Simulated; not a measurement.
# Phonons of In₂Au

The computed numbers are results of r²SCAN, scalar-relativistic (no spin polarisation) in a plane-wave PAW code at 500 eV, Gaussian smearing of 0.15 eV; PAW files: the program's generated set soft_2.

```cif
data_structure
_symmetry_space_group_name_H-M 'P 1'
_symmetry_Int_Tables_number 1
_cell_length_a 4.6420
_cell_length_b 4.6420
_cell_length_c 4.6420
_cell_angle_alpha 60.000
_cell_angle_beta 60.000
_cell_angle_gamma 60.000
_cell_volume 70.73
loop_
_atom_site_label
_atom_site_type_symbol
_atom_site_fract_x
_atom_site_fract_y
_atom_site_fract_z
_atom_site_occupancy
In1 In 0.25000 0.25000 0.25000 1
In2 In 0.75000 0.75000 0.75000 1
Au1 Au 0.00000 0.00000 0.00000 1
```

The chain of runs began from a cell as deposited in COD, expanded in volume.

Force constants come from finite displacements in a 2×2×2 supercell (the unit cell's 10×10×10 k-mesh, folded to it); the long-range dipole term is not included. Points in reciprocal vectors of this cell: Γ = (0.000, 0.000, 0.000), X = (0.500, 0.000, 0.500), U = (0.625, 0.250, 0.625), K = (0.375, 0.375, 0.750), L = (0.500, 0.500, 0.500), W = (0.500, 0.250, 0.750).

Frequencies at the named points (cm⁻¹, imaginary ones negative):
| point | ω (cm⁻¹) |
| --- | --- |
| Γ | 0 0 0 115 115 115 120 120 120 |
| X | 53 53 76 76 76 90 132 146 146 |
| U | 47 61 62 78 84 111 131 142 143 |
| K | 47 61 62 78 84 111 131 142 143 |
| L | 33 33 79 103 103 121 125 133 133 |
| W | 55 60 60 76 81 126 126 133 148 |

Question: Is the structure dynamically stable along this path, and where does the spectrum end?

Answer: Yes: no branch is imaginary beyond numerical noise. The highest frequency is 148 cm⁻¹, at W. Points that don't fit the supercell are interpolated.

Question: What does the harmonic approximation give for the vibrational free energy, entropy and heat capacity?

Answer: Zero-point energy 17.5 meV/atom.
```json
{"T (K)": "100", "F_vib (meV/atom)": "7.3", "S (J/K per mole of atoms)": "22.1", "C_V (J/K per mole of atoms)": "21.1"}
{"T (K)": "200", "F_vib (meV/atom)": "-24.6", "S (J/K per mole of atoms)": "37.9", "C_V (J/K per mole of atoms)": "23.9"}
{"T (K)": "300", "F_vib (meV/atom)": "-69.3", "S (J/K per mole of atoms)": "47.7", "C_V (J/K per mole of atoms)": "24.5"}
{"T (K)": "400", "F_vib (meV/atom)": "-122.6", "S (J/K per mole of atoms)": "54.8", "C_V (J/K per mole of atoms)": "24.7"}
{"T (K)": "500", "F_vib (meV/atom)": "-182.4", "S (J/K per mole of atoms)": "60.3", "C_V (J/K per mole of atoms)": "24.8"}
{"T (K)": "600", "F_vib (meV/atom)": "-247.3", "S (J/K per mole of atoms)": "64.8", "C_V (J/K per mole of atoms)": "24.8"}
{"T (K)": "700", "F_vib (meV/atom)": "-316.5", "S (J/K per mole of atoms)": "68.7", "C_V (J/K per mole of atoms)": "24.9"}
{"T (K)": "800", "F_vib (meV/atom)": "-389.5", "S (J/K per mole of atoms)": "72.0", "C_V (J/K per mole of atoms)": "24.9"}
{"T (K)": "900", "F_vib (meV/atom)": "-465.6", "S (J/K per mole of atoms)": "74.9", "C_V (J/K per mole of atoms)": "24.9"}
{"T (K)": "1000", "F_vib (meV/atom)": "-544.6", "S (J/K per mole of atoms)": "77.5", "C_V (J/K per mole of atoms)": "24.9"}
```

The highest mode, 148 cm⁻¹, is worth 210 K. At 300 K the heat capacity has reached 98 % of the classical limit 3R = 24.9 J/K per mole of atoms, since all modes lie under k_BT.

The crystal is a metal or nearly so; low and unstable modes depend on mesh and smearing.

Cost: 2.4 min on 4 threads of AMD EPYC 9R45 96-Core Processor (Zen 5) (shared host), peak memory 6.6 GiB.

Spin–orbit coupling, which matters for such heavy elements, is left out.
